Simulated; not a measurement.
Input and command of a calculation (plane waves; scalar-relativistic PAW potentials unless the input names others):

```yaml
crystal:
  lattice:
    - [0.0, 2.723993731, 5.7029315018]
    - [2.4931311399, 0.0, 5.7029315018]
    - [2.4931311399, 2.723993731, 0.0]
  atoms:
    - { symbol: Ge, position: [0.7790109672, 0.7790109672, 0.2209890328] }
    - { symbol: Ge, position: [0.2209890328, 0.2209890328, 0.7790109672] }
    - { symbol: Ge, position: [0.2734829782, 0.7265170218, 0.2734829782] }
    - { symbol: Ge, position: [0.7265170218, 0.2734829782, 0.7265170218] }
basis:
  ecutwfc: 420
kpoints:
  mp_grid: { grid: [14, 14, 14] }
hamiltonian:
  xc: pbe
  hubbard: { sites: [{ species: Ge, l: f, u_eff: 4.0 }] }
scf:
  occupations: { method: gaussian, width: 0.15 }
  max_iter: 100
output:
  forces: true
  eigenvalues: true
  stress: true
```

```bash
dft run input.yaml --threads 1 --pin off --max-ram 2560MiB --backend cpu --events-out ev --progress --plain --runs-dir out
```

**Question.** What is wrong with this input?

**Answer.** The program refuses it, because of a U on a shell that isn't there (hamiltonian.hubbard: not typed → {"sites": [{"species": "Ge", "l": "f", "u_eff": 4.0}]}). Without that key it is accepted.

Abridged log:
```
Error: inconsistent input (hamiltonian.hubbard.sites[].l, hamiltonian.hubbard.sites[].shell): the file of Ge doesn't list 4f, and it can't be added: PBE doesn't bind the shell 4f of the free atom, whose level lies at +1.07 eV. Type an atom or ion with it (hamiltonian.pseudopotentials.projection_atoms), take another file or name another shell
```